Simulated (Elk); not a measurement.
## InSb: interstitial charge against volume per atom

All results are calculated (Elk 11.2.3 patched). All-electron APW+lo DFT of a crystal at fixed atoms; charges and moments inside the muffin-tin spheres and between them, moments signed along the start.

Cell of the first row (space group F-43m, No. 216):
```
cell vectors (Å)
   0.0000     3.1730     3.1730
   3.1730     0.0000     3.1730
   3.1730     3.1730     0.0000
atoms (fractions of the cell vectors)
In  0.00000  0.00000  0.00000
Sb  0.75000  0.75000  0.75000
```

Settings of every row: method all-electron APW+lo; functional PBE; relativity scalar; k mesh 9x9x9; filling fermi-dirac; smearing width 0.0272 eV; radius times cutoff 8; density cutoff 16 1/bohr; wave l max 10; potential l max 7; inner l max 3; radial mesh scale 2; empty states per atom 8; radial step 4; loop limit 120; point nuclei yes; added local orbitals none.

Atom:
```
element  start moment (sign of the seed field)  sphere radius (Å)
     In                                      0             1.2912
     Sb                                      0             1.2912
```

Limits: no spin-orbit coupling on heavy atoms.

Limits of some rows: small gap, it may come from the mesh (row 1, 2, 3).

```
row  volume per atom (Å³)  interstitial charge (electrons)
  1                31.945                           4.2150
  2                31.962                           4.2159
  3                32.625                           4.2497
  4                32.964                           4.2662
  5                33.304                           4.2822
  6                33.984                           4.3127
  7                34.324                                ?
  8                34.664                           4.3414
  9                35.003                           4.3551
 10                35.343                           4.3684
 11                36.023                           4.3936
```

Question: what interstitial charge should row 7 give?

Worked fit of interstitial charge. Take t = volume per atom − 34, in Å³. The shown rows have t = -2.055, -2.038, -1.375, -1.036, -0.696, -0.016, 0.664, 1.003, 1.343, 2.023. Least squares give interstitial charge = 4.31346 + 0.043669 × t − 0.00204 × t² electrons; a straight line predicts inner rows, each left out in turn, worse (root mean square 0.0031 against 0.00015 electrons). The rows lie off it by -0.0001, -0.0001, 0.0001, 0.0002, 0.0001, -0.0001, -0.0002, -0.0001, 0.0000, 0.0001. The withheld row has t = 0.324, so the fit gives 4.31346 + 0.043669 × (0.324) − 0.00204 × (0.324)² = 4.3274 electrons.

The calculation gave 4.3273 electrons. The fit lies 0.0001 electrons (0.056 % of the column's range) above it, one unit of the last digit.

Cost: 11 timed runs behind this (inputs of 2 atoms) needed 70 s to 3.5 min of wall time each (median 1.7 min), on one thread of Arm Neoverse N1 or Arm Neoverse V1 (where recorded). Launch command of the longest: `OMP_NUM_THREADS=1 elk`. Some hosts were shared, so the times are rough.
